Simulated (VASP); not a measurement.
# Ca: intraband terms of a metal's spectrum

Ca, Ibam (no. 72), 4 atoms in the cell. PBE, independent-particle dielectric function; PAW potentials Ca_sv (PBE set).

## Input

INCAR.step1:
```
PREC = Accurate ; ENCUT = 310
ISMEAR = 1 ; SIGMA = 0.1
EDIFF = 1E-7 ; LASPH = True
KPAR = 4 ; LWAVE = False
LCHARG = True ; LMAXMIX = 4
```

INCAR.step2:
```
PREC = Accurate ; ENCUT = 310
ISMEAR = 0 ; SIGMA = 0.3
EDIFF = 1E-6 ; LASPH = True
KPAR = 4 ; LWAVE = True
LCHARG = False ; LMAXMIX = 4
ICHARG = 11 ; NBANDS = 46
NEDOS = 3000 ; OMEGAMAX = 30
CSHIFT = 0.1
```

INCAR.step3, as INCAR.step2 but for:
```
- LWAVE = True
+ LWAVE = False
+ LOPTICS = True
+ ALGO = None
+ NELM = 1
+ ISTART = 1
```

INCAR.step4, as INCAR.step3 but for:
```
+ WPLASMAI = 0.03
```

INCAR.step5 to INCAR.step6 change the same tag again: WPLASMAI = 0.1, 0.3.

INCAR.step7, as INCAR.step6 but for:
```
- WPLASMAI = 0.3
+ RTIME = 1
```

INCAR.step8, as INCAR.step7 but for:
```
- RTIME = 1
+ RTIME = 40
```

INCAR.step9, as INCAR.step8 but for:
```
- RTIME = 40
+ LNABLA = True
```

INCAR.step10, as INCAR.step9 but for:
```
- ISMEAR = 0
- LNABLA = True
+ ISMEAR = -5
```

KPOINTS:
```
k-points
0
Gamma
  6 6 6
```

POSCAR:
```
Ca
1.0
   -3.7227727908      3.7277646150      3.3301431152
    3.7227727908     -3.7277646150      3.3301431152
    3.7227727908      3.7277646150     -3.3301431152
Ca
4
Direct
    0.3295774700      0.1708298800      0.5004073500
    0.6704225300      0.8291701200      0.4995926500
    0.8295774700      0.3291701200      0.1587475900
    0.1704225300      0.6708298800      0.8412524100
```

Commands (each step's output is kept before the next begins):
```
cat potpaw_PBE.64/Ca_sv/POTCAR > POTCAR
cp INCAR.step1 INCAR
mpirun -np 4 vasp_std > vasp.out
cp INCAR.step2 INCAR
mpirun -np 4 vasp_std > vasp.out
cp INCAR.step3 INCAR
mpirun -np 4 vasp_std > vasp.out
cp INCAR.step4 INCAR
mpirun -np 4 vasp_std > vasp.out
cp INCAR.step5 INCAR
mpirun -np 4 vasp_std > vasp.out
cp INCAR.step6 INCAR
mpirun -np 4 vasp_std > vasp.out
cp INCAR.step7 INCAR
mpirun -np 4 vasp_std > vasp.out
cp INCAR.step8 INCAR
mpirun -np 4 vasp_std > vasp.out
cp INCAR.step9 INCAR
mpirun -np 4 vasp_std > vasp.out
cp INCAR.step10 INCAR
mpirun -np 4 vasp_std > vasp.out
```

## Result

- Bands: 46

One ground state, settings moved in the last step alone:

| Settings | Plasma frequency (eV) | Im ε at 0.5 eV | Im ε at 1 eV | Im ε at 2 eV | Im ε at 4 eV | Time (s) |
|---|---|---|---|---|---|---|
| interband part alone | 3.17 | 66.5 | 20.3 | 4.8 | 2.1 | 6 |
| Drude term, WPLASMAI 0.03 | 3.17 | 68.9 | 20.6 | 4.9 | 2.1 | 6 |
| Drude term, WPLASMAI 0.1 | 3.17 | 74.2 | 21.3 | 5.0 | 2.1 | 6 |
| Drude term, WPLASMAI 0.3 | 3.17 | 84.2 | 23.0 | 5.2 | 2.1 | 6 |
| relaxation time RTIME 1 fs | 3.17 | 85.9 | 24.9 | 5.6 | 2.2 | 6 |
| relaxation time RTIME 40 fs | 3.17 | 67.8 | 20.4 | 4.9 | 2.1 | 6 |
| transversal form (LNABLA) | 3.14 | 65.1 | 19.8 | 4.7 | 2.0 | 6 |
| tetrahedron method | – | – | – | – | – | no result |

VASP 6.6.1 took 70 s on 4 cores (Intel Xeon 6975P-C (Granite Rapids)), a shared host.
